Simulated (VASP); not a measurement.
Runs of VASP 6.6.1 on YCu. It takes space group Pm-3m (No. 221, cubic). The conventional cell has a = 3.458 Å, b = 3.458 Å, c = 3.458 Å, α = 90.00°, β = 90.00°, γ = 90.00°. Y (site symmetry m-3m) is surrounded by 8 Cu at 2.99 Å. Cu (site symmetry m-3m) is surrounded by 8 Y at 2.99 Å. The cell comes from a database or a generator and needn't be the stable form of this composition.

```tsv
level	gap on the mesh (eV)	pressure (GPa)	relaxed volume (Å³/atom)
PBEsol+D4	none	-0.1	19.67
PBEsol	none	0.0	(a)
PBEsol+D3(BJ)	none	-0.1	19.12
PBEsol+D3	none	0.0	(b)
PBEsol+rVV10	none	0.0	19.96
```

Alike in all rows: task relaxation of cell and atoms; potentials or basis VASP PAW PBE potentials, release 64 (Y_sv, Cu); no spin polarisation; cell relaxed; k mesh 8 × 8 × 8; cutoff (eV) 600; smearing fermi-dirac 0.05 eV.

Question: Estimate the missing entries.

Answer: (a) 20.09; (b) 19.52.

Caveats: the PAW data sets were made with another functional, which shifts forces and pressure a little; pairwise dispersion overbinds metals, which lowers pressure and volume (some runs).

A k mesh can miss the band edges, and the runs leave out spin-orbit coupling on Y.

A gap of «none» marks a metal or a gap under the smearing width.

Time and hardware: 5 timed runs behind this (inputs of 2 atoms) took 78 s to 2.7 min of wall time each (median 81 s), on one MPI rank of Intel Xeon Platinum 8488C (Sapphire Rapids). For example: PBEsol+D3(BJ) cell relaxation, 78 s; PBEsol+D3 cell relaxation, 93 s. Launch command: `mpirun -np 1 vasp_std > vasp.out`. Each time covers all that its run computed. The hosts were shared, so the times are rough.
